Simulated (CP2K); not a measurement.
Runs of CP2K 2026.2 on TlBiSe2. It takes space group R-3m (No. 166, trigonal). The conventional cell has a = 4.282 Å, b = 4.282 Å, c = 22.755 Å, α = 90.00°, β = 90.00°, γ = 120.00°. Around Bi (site symmetry -3m) lie 6 Se at 2.97 Å. Tl (site symmetry -3m) has 6 Se at 3.28 Å as nearest neighbours. Around Se (site symmetry 3m) lie 3 Bi at 2.97 Å and 3 Tl at 3.28 Å. The cell comes from a database or a generator and needn't be the stable form of this composition.

| level | cutoff of the non-local correlation (Ry) | gap on the mesh (eV) | pressure (GPa) | largest force (eV/Å) |
| --- | --- | --- | --- | --- |
| AM05 | - | 0.14 | 0.0 | 0.19 |
| TASK | - | (a) | 4.5 | 0.06 |
| OLYP | - | 0.38 | 2.4 | 0.08 |
| PBEsol | - | 0.10 | (b) | 0.26 |
| vdW-DF2 | 150 Ry | (c) | 5.3 | 0.32 |
| LDA | - | 0.09 | -1.0 | (d) |

Alike in all rows: task atomic charges; potentials or basis POTENTIAL_UZH Bi GTH-PBE-q5, Tl GTH-PBE-q13, Se GTH-PBE-q6; TZVP-MOLOPT-PBE-GTH basis; no spin polarisation; cell as given; k mesh 7 × 7 × 7; smearing fermi-dirac 0.05 eV.

Problem. Estimate the missing entries.

Solution. (a) 0.95; (b) -0.4; (c) 0.32; (d) 0.35.

Caveats: the potentials were made for another functional, which shifts forces and pressure; spin-orbit coupling is left out, which as a rule narrows the gap of such compounds by several tenths of an eV; an odd mesh through Γ misses points on the zone boundary, where band edges often lie; the basis of atomic orbitals isn't converged, which shifts pressures, moduli and gaps.

A k mesh can miss the band edges, and the runs leave out spin-orbit coupling on Bi, Se, Tl.

Runs at the PBE level aren't shown here.

Run times: 6 timed runs behind this (inputs of 4 atoms) took 2.3 to 5.7 min of wall time each (median 2.6 min), on one thread of Arm Neoverse V2. Launch command: `OMP_NUM_THREADS=1 cp2k.psmp -i tlbise2_charges.inp -o tlbise2_charges.out`. The hosts were shared with other jobs.
